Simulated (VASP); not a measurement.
# HfSiO4 (I4_1/amd) in VASP: relaxation of cell and atoms with PBEsol

Aim: the relaxation of cell and atoms of HfSiO4 with PBEsol.

Everything below comes from runs of VASP 6.6.1. Logs are shortened: lines on timing, memory, paths and dates and some standing lists are left out, and cuts for length are marked.

### 1 The crystal as given

Symmetry: I4_1/amd, No. 141, tetragonal system. Conventional cell: a = 6.553 Å, b = 6.553 Å, c = 5.964 Å, α = 90.00°, β = 90.00°, γ = 90.00°. Hf (site symmetry -4m2) is surrounded by 8 O at 2.10 to 2.26 Å. Around Si (site symmetry -4m2) lie 4 O at 1.62 Å. Around O (site symmetry m) lie 1 Si at 1.62 Å.

The cell is a database's computed one.

### 2 Relaxation of cell and atoms, PBEsol

Contents of INCAR:

```
SYSTEM = HfSiO4
PREC     = Accurate       ! precision mode
ENCUT    = 600            ! plane-wave cutoff, eV
EDIFF    = 1E-7           ! SCF threshold, eV
ISMEAR   = 0              ! smearing method
SIGMA    = 0.02           ! smearing width, eV
LREAL    = .False.        ! projectors in reciprocal space
LASPH    = .True.         ! aspherical terms in the spheres
NELM     = 100            ! most SCF steps
ALGO     = Fast           ! electronic algorithm
ISIF     = 3              ! what is computed and relaxed
LWAVE    = .False.        ! write WAVECAR
LCHARG   = .False.        ! write CHGCAR
GGA      = PS             ! functional
IBRION   = 2              ! ionic algorithm
NSW      = 90             ! ionic steps
EDIFFG   = -0.005         ! ionic threshold
```

Contents of KPOINTS:

```
regular mesh
0
Gamma
  6 6 6
  0 0 0
```

Contents of POSCAR:

```
HfSiO4
1.0
   -3.2767016800      3.2767016800      2.9822469600
    3.2767016800     -3.2767016800      2.9822469600
    3.2767016800      3.2767016800     -2.9822469600
Hf Si O
2 2 8
Direct
    0.0000000000      0.0000000000      0.0000000000
    0.7500000000      0.2500000000      0.5000000000
    0.2500000000      0.7500000000      0.5000000000
    0.5000000000      0.5000000000      0.0000000000
    0.1340875500      0.3192007700      0.8148867800
    0.0692007700      0.7543139900      0.6851132200
    0.0692007700      0.3840875500      0.3148867800
    0.5043139900      0.3192007700      0.1851132200
    0.6807992300      0.4956860100      0.8148867800
    0.6159124500      0.9307992300      0.6851132200
    0.2456860100      0.9307992300      0.3148867800
    0.6807992300      0.8659124500      0.1851132200
```

Potentials or basis: VASP PAW PBE potentials, release 64 (Hf_pv, Si, O).

Command:

```console
$ cat potpaw_PBE.64/Hf_pv/POTCAR potpaw_PBE.64/Si/POTCAR potpaw_PBE.64/O/POTCAR > POTCAR
$ mpirun -np 1 vasp_std > vasp.out
```

OUTCAR:

```text
SYSTEM = HfSiO4
   PREC = Accurate
   ENCUT = 600
   EDIFF = 1E-7
   ISMEAR = 0
   LREAL = .False.
   LASPH = .True.
   NELM = 100
   ISIF = 3
   GGA = PS
   IBRION = 2
   NSW = 90
   EDIFFG = -0.005

 ion  position               nearest neighbor table
   1  0.000  0.000  0.000-   7 2.10  10 2.10   6 2.10  11 2.10   5 2.26  12 2.26   8 2.26   9 2.26
                             4 2.98   4 2.98   2 3.60   2 3.60   2 3.60   2 3.60
   2  0.750  0.250  0.500-   5 2.10  12 2.10   9 2.10   8 2.10  10 2.26   7 2.26   6 2.26  11 2.26
                             3 2.98   3 2.98   1 3.60   1 3.60   1 3.60   1 3.60
   3  0.250  0.750  0.500-   6 1.62  11 1.62  10 1.62   7 1.62   2 2.98   2 2.98
   4  0.500  0.500  0.000-   8 1.62   9 1.62   5 1.62  12 1.62   1 2.98   1 2.98
   5  0.134  0.319  0.815-   4 1.62   2 2.10   1 2.26
   6  0.069  0.754  0.685-   3 1.62   1 2.10   2 2.26
   7  0.069  0.384  0.315-   3 1.62   1 2.10   2 2.26
   8  0.504  0.319  0.185-   4 1.62   2 2.10   1 2.26
   9  0.681  0.496  0.815-   4 1.62   2 2.10   1 2.26
  10  0.616  0.931  0.685-   3 1.62   1 2.10   2 2.26
  11  0.246  0.931  0.315-   3 1.62   1 2.10   2 2.26
  12  0.681  0.866  0.185-   4 1.62   2 2.10   1 2.26

  LATTYP: Found a body centered tetragonal cell.
 ALAT       =     6.5534033600
 C/A-ratio  =     0.9101368544

  Lattice vectors:

 A1 = (  -3.2767016800,   3.2767016800,   2.9822469600)
 A2 = (   3.2767016800,  -3.2767016800,   2.9822469600)
 A3 = (   3.2767016800,   3.2767016800,  -2.9822469600)

Analysis of symmetry for initial positions (statically):
=====================================================================
 Subroutine PRICEL returns:
 Original cell was already a primitive cell.

 Routine SETGRP: Setting up the symmetry group for a
 body centered tetragonal supercell.

 Subroutine GETGRP returns: Found 16 space group operations
 (whereof  8 operations were pure point group operations)
 out of a pool of 16 trial point group operations.

The static configuration has the point symmetry D_2d.
 The point group associated with its full space group is D_4h.

Analysis of symmetry for dynamics (positions and initial velocities):
=====================================================================
 Subroutine PRICEL returns:
 Original cell was already a primitive cell.

 Routine SETGRP: Setting up the symmetry group for a
 body centered tetragonal supercell.

 Subroutine GETGRP returns: Found 16 space group operations
 (whereof  8 operations were pure point group operations)
 out of a pool of 16 trial point group operations.

The dynamic configuration has the point symmetry D_2d.
 The point group associated with its full space group is D_4h.

 Subroutine INISYM returns: Found 16 space group operations
 (whereof  8 operations are pure point group operations),
 and found     1 'primitive' translations

----------------------------------------------------------------------------------------

                                     Primitive cell

  volume of cell :     128.0788

  direct lattice vectors                    reciprocal lattice vectors
    -3.276701680  3.276701680  2.982246960     0.000000000  0.152592469  0.167658818
     3.276701680 -3.276701680  2.982246960     0.152592469  0.000000000  0.167658818
     3.276701680  3.276701680 -2.982246960     0.152592469  0.152592469  0.000000000

  length of vectors
     5.510657377  5.510657377  5.510657377     0.226702318  0.226702318  0.215798339

  position of ions in fractional coordinates (direct lattice)
     0.000000000  0.000000000  0.000000000
     0.750000000  0.250000000  0.500000000
     0.250000000  0.750000000  0.500000000
     0.500000000  0.500000000  0.000000000
     0.134087550  0.319200770  0.814886780
     0.069200770  0.754313990  0.685113220
     0.069200770  0.384087550  0.314886780
     0.504313990  0.319200770  0.185113220
     0.680799230  0.495686010  0.814886780
     0.615912450  0.930799230  0.685113220
     0.245686010  0.930799230  0.314886780
     0.680799230  0.865912450  0.185113220

  ion indices of the primitive-cell ions
   primitive index   ion index
                 1           1
                 2           2
                 3           3
                 4           4
                 5           5
                 6           6
                 7           7
                 8           8
                 9           9
                10          10
                11          11
                12          12

----------------------------------------------------------------------------------------

 KPOINTS: regular mesh

Automatic generation of k-mesh.
 Grid dimensions read from file:
 generate k-points for:    6    6    6

 Generating k-lattice:

  Cartesian coordinates                     Fractional coordinates (reciprocal lattice)
     0.000000000  0.025432078  0.027943136     0.166666667  0.000000000  0.000000000
     0.025432078  0.000000000  0.027943136     0.000000000  0.166666667  0.000000000
     0.025432078  0.025432078  0.000000000     0.000000000  0.000000000  0.166666667

  Length of vectors
     0.037783720  0.037783720  0.035966390

  Shift w.r.t. Gamma in fractional coordinates (k-lattice)
     0.000000000  0.000000000  0.000000000

 Subroutine IBZKPT returns following result:
 ===========================================

 Found     30 irreducible k-points:

 Following reciprocal coordinates:
            Coordinates               Weight
  0.000000  0.000000  0.000000      1.000000
  0.166667  0.000000  0.000000      8.000000
  0.333333  0.000000 -0.000000      8.000000
  0.500000  0.000000 -0.000000      4.000000
  0.166667  0.166667  0.000000      8.000000
  0.333333  0.166667  0.000000     16.000000
[... 16 lines left out ...]
 -0.333333 -0.333333  0.166667      8.000000
 -0.166667 -0.333333  0.166667      8.000000
 [... further k-points ...]
   k-points           NKPTS =     30   k-points in BZ     NKDIM =     30   number of bands    NBANDS=     45
   number of dos      NEDOS =    301   number of ions     NIONS =     12
   total plane-waves  NPLWV = 110592
   dimension x,y,z NGX =    48 NGY =   48 NGZ =   48
   dimension x,y,z NGXF=    96 NGYF=   96 NGZF=   96
   ions per type =               2   2   8
   NGX,Y,Z   is equivalent  to a cutoff of  14.48, 14.48, 14.48 a.u.
   NGXF,Y,Z  is equivalent  to a cutoff of  28.96, 28.96, 28.96 a.u.
 SYSTEM =  HfSiO4
   PREC   = accura    normal or accurate (medium, high low for compatibility)
   ISTART =      0    job   : 0-new  1-cont  2-samecut
   ICHARG =      2    charge: 1-file 2-atom 10-const
   ISPIN  =      1    spin polarized calculation?
   LNONCOLLINEAR =      F non collinear calculations
   LSORBIT =      F    spin-orbit coupling
   LASPH  =      T    aspherical Exc in radial PAW
   ENCUT  =  600.0 eV  44.10 Ry    6.64 a.u.  11.01 11.01 11.01*2*pi/ulx,y,z
   NELM   =    100;   NELMIN=  2; NELMDL= -5     # of ELM steps
   EDIFF  = 0.1E-06   stopping-criterion for ELM
   LREAL  =      F    real-space projection
   EDIFFG = -.5E-02   stopping-criterion for IOM
   NSW    =     90    number of steps for IOM
   IBRION =      2    ionic relax: 0-MD 1-quasi-New 2-CG
   NFREE  =      1    steps in history (QN), initial steepest desc. (CG)
   ISIF   =      3    stress and relaxation
   ISYM   =      2    0-nonsym 1-usesym 2-fastsym
   POTIM  = 0.5000    time-step for ionic-motion
   TEBEG  =    0.0;   TEEND  =   0.0 temperature during run
   PSTRESS=    0.0 pullay stress
   NELECT =      76.0000    total number of electrons
   NUPDOWN=      -1.0000    fix difference up-down
   EMIN   =  10.00;   EMAX   =-10.00  energy-range for DOS
   EFERMI =   0.00;   METHOD = LEGACY
   ISMEAR =     0;   SIGMA  =   0.02  broadening in eV -4-tet -1-fermi 0-gaus
   EFERMI_NEDOS =   21; number of points for ismear=-14 and -15
   IALGO  =     68    algorithm
   IMIX   =      4    mixing-type and parameters
     AMIX     =   0.40;   BMIX     =  1.00
     AMIX_MAG =   1.60;   BMIX_MAG =  1.00
  volume/ion in A,a.u.               =      10.67        72.03
  Fermi-wavevector in a.u.,A,eV,Ry     =   1.375689  2.599675 25.749296  1.892520
  Thomas-Fermi vector in A             =   2.501002
   LORBIT       =      0    0 simple, 1 ext, 2 COOP (PROOUT), +10 PAW based schemes
   GGA     = PS    functional components
   LHFCALC =     F    Hartree Fock is set to
   AEXX    =    0.0000 exact exchange contribution
   IVDW    =     0    specifies the selected vdW correction
   LEPSILON=     F    determine dielectric tensor
   LRPA    =     F    only Hartree local field effects (RPA)
 conjugate gradient relaxation of ions
 non-spin polarized calculation
 RMM-DIIS sequential band-by-band and
 Gauss-broadening in eV      SIGMA  =   0.02
  energy-cutoff  :      600.00
  volume of cell :      128.08
 maximum number of plane-waves:      4308
 NGX is ok and might be reduce to    48
   NGX = 21   NGY = 21   NGZ = 21

--------------------------------------- Ionic step        1  -------------------------------------------

 number of electron      76.0000008 magnetization

 Free energy of the ion-electron system (eV)
  ---------------------------------------------------
  ext. energy  EPLUGINS =         0.00000000
  ---------------------------------------------------
  free energy    TOTEN  =      -113.46557843 eV

  energy without entropy =     -113.46557843  energy(sigma->0) =     -113.46557843

------------------------ aborting loop because EDIFF is reached ----------------------------------------

  FORCE on cell =-STRESS in cart. coord.  units (eV):
  Direction    XX          YY          ZZ          XY          YZ          ZX
  --------------------------------------------------------------------------------------
  -------------------------------------------------------------------------------------
  Total        0.5175326      0.5175326      0.4383307      0.0000000     -0.0000000      0.0000000
  in kB        6.4739730      6.4739730      5.4832121      0.0000000     -0.0000000      0.0000000
  external PRESSURE =       6.1437194 kB  Pullay stress =       0.0000000 kB
[... 261 lines left out ...]
  energy  without entropy=     -113.4801353404  energy(sigma->0) =     -113.48013534

--------------------------------------- Ionic step        7  -------------------------------------------

 number of electron      76.0000012 magnetization

 Free energy of the ion-electron system (eV)
  ---------------------------------------------------
  ext. energy  EPLUGINS =         0.00000000
  ---------------------------------------------------
  free energy    TOTEN  =      -113.48023708 eV

  energy without entropy =     -113.48023708  energy(sigma->0) =     -113.48023708

 E-fermi :   3.3621     XC(G=0): -11.3883

 val. band max:        3.2190187595   @ k =   0.0000   0.0000   0.0000
 cond. band min:       8.6207323190   @ k =   0.5000   0.5000  -0.0000
 fundamental gap:      5.4017135596
 Fermi energy:         3.3620901354

 k-point     1 :       0.0000    0.0000    0.0000
  band No.  band energies     occupation
      1     -25.9423      2.00000
      2     -25.9423      2.00000
      3     -25.8584      2.00000
      4     -25.8468      2.00000
      5     -25.7488      2.00000
      6     -25.7488      2.00000
[... 1141 lines left out ...]
     44      10.5276      0.00000
     45      11.1624      0.00000

 [... further k-points ...]

------------------------ aborting loop because EDIFF is reached ----------------------------------------

  FORCE on cell =-STRESS in cart. coord.  units (eV):
  Direction    XX          YY          ZZ          XY          YZ          ZX
  --------------------------------------------------------------------------------------
  -------------------------------------------------------------------------------------
  Total        0.0137900      0.0137900      0.0194705      0.0000000      0.0000000      0.0000000
  in kB        0.1723804      0.1723804      0.2433886      0.0000000      0.0000000      0.0000000
  external PRESSURE =       0.1960498 kB  Pullay stress =       0.0000000 kB
[... 27 lines left out ...]
  FREE ENERGIE OF THE ION-ELECTRON SYSTEM (eV)
  ---------------------------------------------------
  free  energy   TOTEN  =      -113.4802370790 eV

  energy  without entropy=     -113.4802370790  energy(sigma->0) =     -113.48023708

 reached required accuracy - stopping structural energy minimisation
```

Wall time 15 min (1 thread of AMD EPYC 9R45 (Zen 5), shared host); peak memory 0.41 GiB.

Results:

```yaml
Free_energy: -113.4802 eV
Relaxed_volume: 10.68 Å³/atom
Relaxed_cell: a = 5.512 Å, b = 5.512 Å, c = 5.512 Å, α = 106.99°, β = 106.99°, γ = 114.57°
Space_group_after_relaxing_to_0.05_Å: I4_1/amd (No. 141)
Energy_gained_by_relaxing: 1.2 meV/atom
Ionic_steps: 7
Pressure_after_relaxing: 0.0 GPa
Largest_force_after_relaxing: 0.004 eV/Å
Band_gap_on_the_k_mesh: 5.40 eV, indirect (least direct gap 5.77 eV)
```

Forces in eV/Å, atoms in the order of the input:
```
Hf   0.000  0.000  0.000
Hf   0.000  0.000  0.000
Si   0.000  0.000  0.000
Si   0.000  0.000  0.000
O    0.000 -0.003 -0.002
O    0.003  0.000 -0.002
O   -0.003  0.000 -0.002
O    0.000  0.003 -0.002
O   -0.003  0.000  0.002
O    0.000  0.003  0.002
O    0.000 -0.003  0.002
O    0.003  0.000  0.002
```

Step by step:
| step | energy change (eV) | largest force (eV/Å) | pressure (GPa) | volume (Å³) |
| --- | --- | --- | --- | --- |
| 1 | 0.0000 | 0.4196 | 0.61 | 128.08 |
| 2 | 0.0271 | 0.7110 | -2.22 | 128.84 |
| 3 | -0.0126 | 0.0660 | -0.46 | 128.35 |
| 4 | -0.0138 | 0.0370 | 0.45 | 127.88 |
| 5 | -0.0138 | 0.0410 | 0.28 | 127.97 |
| 6 | -0.0146 | 0.0136 | 0.11 | 128.10 |
| 7 | -0.0147 | 0.0035 | 0.02 | 128.17 |

Final structure:
```
CELL_PARAMETERS angstrom
-3.27944 3.27944 2.97940
3.27944 -3.27944 2.97940
3.27944 3.27944 -2.97940
ATOMIC_POSITIONS crystal
Hf 0.00000 0.00000 0.00000
Hf 0.75000 0.25000 0.50000
Si 0.25000 0.75000 0.50000
Si 0.50000 0.50000 0.00000
O 0.13213 0.31745 0.81468
O 0.06745 0.75277 0.68532
O 0.06745 0.38213 0.31468
O 0.50277 0.31745 0.18532
O 0.68255 0.49723 0.81468
O 0.61787 0.93255 0.68532
O 0.24723 0.93255 0.31468
O 0.68255 0.86787 0.18532
```

Caveat: the PAW data sets were made with another functional, which shifts forces and pressure a little; spin-orbit coupling is left out, which moves the levels of the heavy elements. A k mesh can miss the band edges.
